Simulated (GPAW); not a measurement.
The system is WC (Qusongite).

```
W C
1.0
     2.90650    0.00000    0.00000
    -1.45325    2.51710    0.00000
     0.00000    0.00000    2.83660
W C
1 1
Direct
  0.00000 0.00000 0.00000
  0.66667 0.33333 0.50000
```

- Program: GPAW 26.7.0
- Task: relaxation of cell and atoms
- Functional: PBE
- Potentials or basis: GPAW PAW data sets (gpaw-data 1.2.1)
- Cutoff: 800 eV
- Basis: pw
- k mesh: 7 × 7 × 7
- Occupations: fermi-dirac, width 0.05 eV
- Spin: no spin polarisation

At the start: pressure 5.7 GPa; volume 10.38 Å³/atom.

Problem. How do energy, volume and symmetry change on relaxing?

Solution. Over 4 steps the energy falls by 2.8 meV/atom and the volume is 10.53 Å³/atom (+1.4 %); space group P-6m2 (No. 187, to 0.05 Å).

Step by step:
```tsv
step	energy change (eV)	largest force (eV/Å)	pressure (GPa)	volume (Å³)
1	0.0000	0.0000	5.71	20.75
2	-0.0045	0.0000	2.48	20.92
3	-0.0056	0.0000	0.04	21.05
4	-0.0057	0.0000	-0.01	21.05
```

Final structure:
```
W C
1.0
     2.92098    0.00000    0.00000
    -1.46049    2.52964    0.00000
     0.00000    0.00000    2.84900
W C
1 1
Direct
  0.00000 0.00000 0.00000
  0.66667 0.33333 0.50000
```

Caveat: the real-space grid changes only in steps as the cell moves.

Timing: a run of the PBE cell relaxation behind this (2 atoms in its input) took 37 s of wall time on one thread of Intel Xeon Platinum 8259CL (Skylake/Cascade Lake). The host was shared with other jobs, which can slow a run.
